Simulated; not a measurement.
Crystal: NbSiAs.

```
CELL_PARAMETERS angstrom
3.49080 0.00000 0.00000
0.00000 3.49080 0.00000
0.00000 0.00000 7.89920
ATOMIC_POSITIONS crystal
Nb 0.00000 0.50000 0.74420
Nb 0.50000 0.00000 0.25580
As 0.00000 0.50000 0.38830
As 0.50000 0.00000 0.61170
Si 0.50000 0.50000 0.00000
Si 0.00000 0.00000 0.00000
```

Base run:

* Program: an electronic-structure code
* Functional: r2SCAN
* Potentials or basis: built-in PAW
* Cutoff: 500 eV (not typed: the program's choice for these potentials)
* k mesh: 8 × 8 × 4
* Occupations: fermi-dirac, width 0.05 eV
* Spin: no spin polarisation

Its results: band gap on the k mesh none (metal or under the smearing width); pressure 1.5 GPa; largest force 0.222 eV/Å.

Q: The run is repeated on the same cell with these changes: functional from r2SCAN to LDA; cutoff from 500 eV (not typed: the program's choice for these potentials) to 420 eV (not typed: the program's choice for these potentials). What comes out?

A: Band gap on the k mesh none (metal or under the smearing width); pressure -4.9 GPa; largest force 0.259 eV/Å.

Caveats: the PAW data sets come from PBE, with cores solved anew for the run's functional, which leaves a small shift of forces and pressure.

Time and hardware: of two timed runs behind this (inputs of 6 atoms), the shorter needed 18 s of wall time and the longer 36 s, on 2 threads of Arm Neoverse V1. Launch command: `dft run input.yaml --threads 2 --pin off --max-ram 5632MiB --backend cpu --events-out ev --progress --plain --runs-dir out`. The hosts were shared with other jobs. The program was a development build.
